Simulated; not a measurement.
NiPt, 2 atoms in the cell. The structure is tetragonal, space group P4/mmm (No. 123). The conventional cell has a = 2.710 Å, b = 2.710 Å, c = 3.578 Å, α = 90.00°, β = 90.00°, γ = 90.00°. Pt (site symmetry 4/mmm) is surrounded by 8 Ni at 2.62 Å and 4 Pt at 2.71 Å. Ni (site symmetry 4/mmm) is surrounded by 8 Pt at 2.62 Å and 4 Ni at 2.71 Å. The cell comes from a database or a generator and needn't be the stable form of this composition.

```yaml
Program: an electronic-structure code
Task: phonons
Functional: PBEsol
Potentials_or_basis: built-in PAW
Cutoff: "420 eV (not typed: the program's choice for these potentials)"
k_mesh: 7 × 7 × 6
Occupations: fermi-dirac, width 0.05 eV
Spin: collinear spin, ferromagnetic start
Starting_moments: "[0.0, 1.0] μB"
```

Potentials or basis: built-in PAW.

Command:

```sh
$ dft run input.yaml --threads 2 --pin off --max-ram 5632MiB --backend cpu --events-out ev --progress --plain --runs-dir out
```

Hardware: 2 threads of Intel(R) Xeon(R) Processor @ 2.50GHz (Skylake/Cascade Lake), with other jobs on the host.

Question: How long does it take, and how much memory?

Answer: Run time: 42 s on 2 threads of Intel(R) Xeon(R) Processor @ 2.50GHz (Skylake/Cascade Lake), with other jobs on the host, peak memory 0.56 GiB. Counts: scf iterations 11, plane waves 519, k points 64, bands 23.
